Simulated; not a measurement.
## What spin–orbit coupling does to the bands of ScAg

```xyz
2
Lattice="3.4120 0.0000 0.0000 0.0000 3.4120 0.0000 0.0000 0.0000 3.4120" Properties=species:S:1:pos:R:3 pbc="T T T"
Sc    1.7060    1.7060    1.7060
Ag    0.0000    0.0000    0.0000
```

Atoms are numbered in the order listed.

Conventional cell: a = 3.412 Å, b = 3.412 Å, c = 3.412 Å, α = 90.00°, β = 90.00°, γ = 90.00°. Sc (atom 1) has 8 Ag at 2.95 Å as nearest neighbours. Ag (atom 2) is surrounded by 8 Sc at 2.95 Å.

The cell is COD entry 1509537, as deposited and not checked against the literature; nothing was relaxed.

Methods: DFT, PBE, all-electron LAPW, scalar-relativistic; DFT, PBE, all-electron LAPW, Dirac equation with spin-orbit coupling.

The runs use a Γ-centred 10×10×10 k mesh, Fermi–Dirac smearing of 0.05 eV, basis error target 0.5 meV/atom, no spin polarisation.

Levels between -6 and 1 eV, each run counted from its own valence-band top where it has a gap, else its Fermi level. Scalar levels are listed once for both spins; with the coupling every spinor state is counted. Levels near the edges of the range can cross them.

Problem. At Γ (0.000, 0.000, 0.000) the scalar-relativistic levels are -5.72 (×2), -4.70 (×3), 0.53 (×2). What are they with spin–orbit coupling?

Solution. -5.78 (×4), -4.76 (×4), -4.48 (×2), 0.53 (×4).

Problem. At M (0.500, 0.500, 0.000) the scalar-relativistic levels are -5.83, -5.53, -5.12 (×2), -4.17, -1.79, 0.00 (×2), 0.87. What are they with spin–orbit coupling?

Solution. -5.88 (×2), -5.66 (×2), -5.11 (×2), -5.01 (×2), -4.13 (×2), -1.78 (×2), -0.07 (×2), 0.07 (×2), 0.88 (×2).

Problem. At R (0.500, 0.500, 0.500) the scalar-relativistic levels are -5.41 (×3), -4.15 (×2), -1.24 (×3). What are they with spin–orbit coupling?

Solution. -5.56 (×4), -5.22 (×2), -4.10 (×4), -1.35 (×2), -1.18 (×4).

Time and hardware: of two timed runs behind this (inputs of 2 atoms), the shorter took 29 s of wall time and the longer 2.4 min, on one thread of Arm Neoverse V1 (where recorded). Launch command of the longer: `dft run input.yaml --threads 1 --pin off --max-ram 2048MiB --backend cpu --events-out ev --progress --plain --runs-dir out`. Some hosts were shared, so the times are rough. The program was a development build.
